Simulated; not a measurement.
**Does relaxation matter for the field gradients of GaAsO4?**

Start: a measured structure from the Crystallography Open Database (COD), atoms as given.

```cif
data_GaAsO4
_symmetry_space_group_name_H-M 'P3_121'
_symmetry_Int_Tables_number 152
_cell_length_a 5.0170
_cell_length_b 5.0170
_cell_length_c 11.4010
_cell_angle_alpha 90.000
_cell_angle_beta 90.000
_cell_angle_gamma 120.000
loop_
_atom_site_label
_atom_site_type_symbol
_atom_site_symmetry_multiplicity
_atom_site_Wyckoff_symbol
_atom_site_fract_x
_atom_site_fract_y
_atom_site_fract_z
Ga Ga 3 a 0.4526 0.0000 0.3333
As As 3 b 0.4516 0.0000 0.8333
O7 O 6 c 0.4010 0.3150 0.3844
O13 O 6 c 0.4000 0.2910 0.8724
```

One atom of each set is listed.

All values are calculated (DFT, PBE, plane waves and PAW, scalar-relativistic, 420 eV cutoff, Γ-centred 5×5×2 k-points, Fermi–Dirac smearing 0.02 eV), not measured.

The largest force at the start is 1.1 eV/Å. Relaxing the ions at fixed cell moves them by 0.073 Å at most (atom 12, O) and 0.061 Å rms. End positions:

Ga (0.4481, 0.0000, 0.3333)
As (0.4468, 0.0000, 0.8333)
O7 (0.3933, 0.3212, 0.3808)
O13 (0.3925, 0.2986, 0.8698)

```
site  moved (Å)                          first shell before                           first shell after  V_zz before (10²¹ V/m²)  η before
  Ga      0.023                          4 O at 1.82–1.83 Å                          4 O at 1.85–1.86 Å                     2.18      0.85
  As      0.024                               4 O at 1.67 Å                          4 O at 1.70–1.71 Å                     0.99      0.95
  O7      0.073  1 As at 1.67 Å, 1 Ga at 1.82 Å, angle 131°  1 As at 1.71 Å, 1 Ga at 1.85 Å, angle 127°                    13.63      0.46
 O13      0.072  1 As at 1.67 Å, 1 Ga at 1.83 Å, angle 130°  1 As at 1.70 Å, 1 Ga at 1.86 Å, angle 126°                    13.59      0.42
```

Question: How do the gradients change?

Answer: 

| site | V_zz after | η after | change of V_zz |
| --- | --- | --- | --- |
| Ga | -1.81 | 0.69 | – |
| As | -0.70 | 0.42 | – |
| O7 | 13.89 | 0.57 | +0.26 |
| O13 | 13.99 | 0.50 | +0.40 |

The largest change of V_zz along a kept axis is on O13, from 13.59 to 13.99. The whole tensor moves most on O7, by 1.46 along its most changed direction. In per cent, |V_zz| changes by +2 to +3 on O (all sites that start above 0.5, bar those whose gradient vanishes or changes sign or whose main axis turns by over 40°). On Ga, As the largest principal value lies along another axis in the second run, so the two V_zz can't be compared directly.

Timing: of two timed runs behind this (inputs of 18 atoms), the shorter took 23 s of wall time and the longer 73 s, on one thread of Intel Xeon Platinum 8375C (Ice Lake). Launch command: `dft run input.yaml --threads 1 --pin off --max-ram 2560MiB --backend cpu --events-out ev --progress --plain --runs-dir out`. The hosts were shared with other jobs. The program was a development build.
